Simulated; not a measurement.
The system is ZrO2.

```
Zr O
1.0
     5.42060    0.00000    0.00000
    -1.93807    5.06841    0.00000
    -1.70992   -2.48582    4.88659
Zr O
3 6
Direct
  0.50000 0.00000 0.00000
  0.68254 0.81711 0.49966
  0.31746 0.18289 0.50034
  0.32644 0.82661 0.23045
  0.87397 0.03165 0.28554
  0.46460 0.62533 0.71211
  0.12603 0.96835 0.71446
  0.53540 0.37467 0.28789
  0.67356 0.17339 0.76955
```

The cell comes from a database or a generator and needn't be the stable form of this composition.

Base run:

* Program: an electronic-structure code
* Functional: PBEsol
* Potentials or basis: all-electron LAPW, scalar-relativistic
* Cutoff: 335 eV
* Density cutoff: 1339 eV
* Basis error allowed: 0.002 eV/atom
* k mesh: 6 × 6 × 6
* Occupations: fermi-dirac, width 0.05 eV
* Spin: no spin polarisation

Its results: band gap on the k mesh 4.01 eV, indirect (least direct gap 4.40 eV); pressure -2.3 GPa; largest force 0.139 eV/Å.

Question: The run is repeated on the same cell with these changes: functional from PBEsol to LDA. What comes out?

Answer: Band gap on the k mesh 3.97 eV, indirect (least direct gap 4.35 eV); pressure -6.1 GPa; largest force 0.410 eV/Å.

LDA binds more tightly than PBEsol, so the same cell stands under less pressure.

A k mesh can miss the band edges.

Not every run made on this cell is shown here.

Wall times with 9 atoms in the input: LDA band structure, 3 min; PBEsol band structure, 3.2 min. They ran on 8 threads of Intel Xeon at 2.5 GHz (Skylake/Cascade Lake). Launch command: `dft run input.yaml --threads 8 --pin off --max-ram 24576MiB --backend cpu --events-out ev --progress --plain --runs-dir out`. Each time covers all that its run computed. The hosts were shared, so the times are rough. The program was a development build.
